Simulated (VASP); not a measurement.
Runs of VASP 6.6.1 on LaSb. The structure is cubic, space group Fm-3m (No. 225). Conventional cell: a = 6.452 Å, b = 6.452 Å, c = 6.452 Å, α = 90.00°, β = 90.00°, γ = 90.00°. La (site symmetry m-3m) is surrounded by 6 Sb at 3.23 Å. Sb (site symmetry m-3m) has 6 La at 3.23 Å as nearest neighbours. 

```csv
task,level,potentials or basis,spin,cell,cutoff (eV),k mesh for the DOS,occupations for the DOS,pressure (GPa)
band structure,PBEsol,"VASP PAW PBE potentials, release 64 (La, Sb)",off,"Fm-3m, 33.58 Å³/atom",520,-,-,0.0
band structure,PBEsol,"VASP PAW PBE potentials, release 64 (La, Sb)","SOC, no magnetisation","Fm-3m, 33.58 Å³/atom",520,-,-,(a)
relaxation of cell and atoms,PBEsol,"VASP PAW PBE potentials, release 64 (La, Sb)",off,relaxed,600,-,-,0.0
band structure,r2SCAN,"VASP PAW PBE potentials, release 64 (La, Sb)",off,"Fm-3m, 33.58 Å³/atom",520,-,-,3.0
band structure,LDA,"VASP PAW LDA potentials, release 64 (La, Sb)",off,"Fm-3m, 33.58 Å³/atom",520,-,-,-1.3
```

Alike in all rows: k mesh 10 × 10 × 10; smearing methfessel-paxton 0.1 eV.

Fill in the values left out.

(a) -0.1.

Caveats: the PAW data sets were made with another functional, which shifts forces and pressure a little (some runs).

Wall-clock times with 2 atoms in the input: LDA band structure, 50 s; PBEsol band structure, 67 s; PBEsol cell relaxation, 81 s; r2SCAN band structure, 3.1 min; PBEsol band structure with spin-orbit coupling, 5.4 min. They ran on 4 MPI ranks of Intel Xeon Platinum 8488C (Sapphire Rapids). This isn't a like-for-like benchmark. The hosts were shared with other jobs.
